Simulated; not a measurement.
**CdSe (Cadmoselite): the effect of functional**

Crystal: CdSe (Cadmoselite).

```
Cd Se
1.0
     4.30000    0.00000    0.00000
    -2.15000    3.72391    0.00000
     0.00000    0.00000    7.02000
Cd Se
2 2
Direct
  0.66667 0.33333 0.50000
  0.33333 0.66667 0.00000
  0.66667 0.33333 0.88500
  0.33333 0.66667 0.38500
```

Alike in all runs:

```yaml
Program: an electronic-structure code
Task: band structure
Potentials_or_basis: all-electron LAPW, scalar-relativistic
Cutoff: 257 eV (chosen from the basis error)
Basis_error_allowed: 0.002 eV/atom
k_mesh: 7 × 7 × 4
Occupations: fermi-dirac, width 0.05 eV
Spin: no spin polarisation
```

One run gave: gap on the mesh 1.20 eV; pressure 1.6 GPa; largest force 0.28 eV/Å. Which functional did it use?
A. r2SCAN
B. LDA
C. PBEsol

A.

```tsv
functional	gap on the mesh (eV)	pressure (GPa)	largest force (eV/Å)
PBEsol	0.58	0.2	0.27
LDA	0.43	-1.8	0.25
r2SCAN	1.20	1.6	0.28
```

Wall-clock times with 4 atoms in the input: LDA band structure, 66 s; PBEsol band structure, 68 s; r2SCAN band structure, 80 s. They ran on 2 threads of Intel Xeon at 2.5 GHz (Skylake/Cascade Lake). Each time covers all that its run computed. The hosts were shared, and the program was a development build.
